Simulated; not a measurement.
One relaxed cell of Tl₂TeCl₆ at several levels

A database entry relaxed whole under r2SCAN at zero pressure (Fm-3m, No. 225):

```xyz
9
Lattice="0.0000 5.0751 5.0751 5.0751 0.0000 5.0751 5.0751 5.0751 0.0000" Properties=species:S:1:pos:R:3 pbc="T T T"
Tl    2.5375    2.5375    2.5375
Tl    7.6126    7.6126    7.6126
Te    0.0000    0.0000    0.0000
Cl    2.5444    5.0751    5.0751
Cl    5.0751    2.5444    5.0751
Cl    7.6057    5.0751    5.0751
Cl    5.0751    7.6057    5.0751
Cl    5.0751    5.0751    2.5444
Cl    5.0751    5.0751    7.6057
```

Its volume is 29.05 Å³ an atom, +1.3 % against the entry's 28.68, which is old or was flagged in a check.

Single points on this cell with plane-wave PAW DFT (r2SCAN 500 eV, hybrids 420 eV; fermi-dirac occupations of width 0.020 eV; no moments): r2SCAN on a 6×6×6 Γ-centred mesh; r2SCAN with spin-orbit coupling on a 6×6×6 Γ-centred mesh; HSE06 on a 4×4×4 Γ-centred mesh; PBE0 on a 4×4×4 Γ-centred mesh.

Question: How do gap, pressure and charges move from level to level?

Answer: The runs give:

```
                          level  gap (eV), or kind  pressure (GPa)  Bader charge of Tl (e)  Bader charge of Te (e)  Bader charge of Cl (e)
                         r2SCAN               2.70             0.0                   +0.82                   +1.83                   -0.58
r2SCAN with spin-orbit coupling               2.59             0.0                   +0.81                   +1.82                   -0.57
                          HSE06               3.19             0.3                   +0.84                   +1.89                   -0.60
                           PBE0               3.88             0.2                   +0.84                   +1.90                   -0.60
```

Under r2SCAN the gap is 2.70 eV, over mesh and band path. HSE06 moves it by +0.49 eV and PBE0 by +1.18 eV; PBE0 keeps its exact exchange at long range, which widens the gap over HSE06's by 0.69 eV on their common mesh. Spin-orbit coupling moves the r2SCAN gap by -0.11 eV, which the hybrid values lack. The charge on Te goes from +1.83 to +1.89 e under HSE06.

Caveats: the relaxation kept the start's symmetry; HSE06 is read on its mesh and at the zone's corners, PBE0 on its mesh alone; hybrid pressures are good to a few tenths of a GPa; pressure is positive in compression.

Time and hardware: 5 timed runs behind this (inputs of 9 atoms) took 26 s to 2.3 min of wall time each (median 49 s), on 4 threads of Intel Xeon Platinum 8488C (Sapphire Rapids). Launch command: `dft run input.yaml --threads 4 --pin off --max-ram 10240MiB --backend cpu --events-out ev --progress --plain --runs-dir out`. The hosts were shared, and the program was a development build.
